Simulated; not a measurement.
# Cu: the effect of functional

Crystal: Cu.

```
Cu
1.0
     1.20200   -3.92264    0.00000
     1.20200    3.92264    0.00000
     0.00000    0.00000    2.44204
Cu
2
Direct
  0.86613 0.13387 0.75000
  0.13387 0.86613 0.25000
```

This isn't the form of Cu at room conditions, which is fcc.

The cell isn't the ideal one: volume scaled by 0.96.

Alike in all runs:

- Program: an electronic-structure code
- Task: single point
- Potentials or basis: all-electron LAPW, scalar-relativistic
- Cutoff: 340 eV (chosen from the basis error)
- Basis error allowed: 0.001 eV/atom
- k mesh: 11 × 11 × 11
- Occupations: fermi-dirac, width 0.05 eV
- Spin: no spin polarisation

```tsv
functional	pressure (GPa)	largest force (eV/Å)
LDA	?	?
PBEsol	5.1	0.05
r2SCAN	6.8	0.06
```

What does the run with functional LDA give?

Pressure -1.5 GPa; largest force 0.01 eV/Å.

Cost: 3 timed runs behind this (inputs of 2 atoms) took 95 s to 1.9 min of wall time each, on one thread of Intel Xeon at 2.5 GHz (Skylake/Cascade Lake). The hosts were shared with other jobs. The program was a development build.
